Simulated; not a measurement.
A plane-wave DFT run (scalar-relativistic PAW potentials unless the input names others): input and command.

```yaml
crystal:
  lattice:
    - [0.0, 2.812175, 2.855]
    - [2.812175, 0.0, 2.855]
    - [2.812175, 2.812175, 0.0]
  atoms:
    - { symbol: In, position: [0.0, 0.0, 0.0] }
    - { symbol: P, position: [0.5, 0.5, 0.5] }
basis:
  ecutwfc: 420
kpoints:
  mp_grid: { grid: [14, 14, 14] }
hamiltonian:
  xc: pbesol
  hubbard: { sites: [{ species: P, l: f, u_eff: 4.0 }] }
scf:
  occupations: { method: gaussian, width: 0.15 }
  max_iter: 60
output:
  forces: true
  eigenvalues: true
  stress: true
```

```bash
dft run input.yaml --threads 1 --pin off --max-ram 2560MiB --backend cpu --events-out ev --progress --plain --runs-dir out
```

Q: What is wrong with this input?

A: The program refuses it, because of a U on a shell that isn't there (hamiltonian.hubbard: not typed → {"sites": [{"species": "P", "l": "f", "u_eff": 4.0}]}). Without that key it is accepted.

Abridged log:
```
Error: inconsistent input (hamiltonian.hubbard.sites[].l, hamiltonian.hubbard.sites[].shell): the file of P doesn't list 4f, and it can't be added: PBE doesn't bind the shell 4f of the free atom, whose level lies at +1.11 eV. Type an atom or ion with it (hamiltonian.pseudopotentials.projection_atoms), take another file or name another shell
```

Cost: 1 run of about 0.0087 core-minutes, on Intel Xeon Processor @ 2.50GHz (Skylake/Cascade Lake) (shared hosts).